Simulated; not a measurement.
The system is InP.

```
CELL_PARAMETERS angstrom
4.16811 0.00000 0.00000
-2.08406 3.60969 0.00000
0.00000 0.00000 6.83999
ATOMIC_POSITIONS crystal
In 0.33333 0.66667 0.00020
In 0.66667 0.33333 0.50020
P 0.33333 0.66667 0.37480
P 0.66667 0.33333 0.87480
```

Measurements of this composition are mostly on another form, of space group No. 216.

Program: an electronic-structure code. Alike in all runs: task band structure; potentials or basis built-in PAW; cell as given; smearing fermi-dirac 0.05 eV.

Q: Order these runs on this cell by their band gap on the k mesh, lowest first.
A. level LDA; spin SOC, no magnetisation; k mesh 5 × 5 × 3; cutoff (eV) 420
B. level PBE; spin SOC, no magnetisation; k mesh 5 × 5 × 3; cutoff (eV) 420
C. level r2SCAN; spin off; k mesh 7 × 7 × 4; cutoff (eV) 500

A: A (0.39 eV), B (0.63 eV), C (1.11 eV).

Caveats: spin-orbit coupling is left out, which moves the levels of the heavy elements (some runs).

Time and hardware: 3 timed runs behind this (inputs of 4 atoms) needed 19 to 77 s of wall time each, on 2 threads of Intel Xeon at 2.7 GHz. The hosts were shared, so the times are rough. The program was a development build.
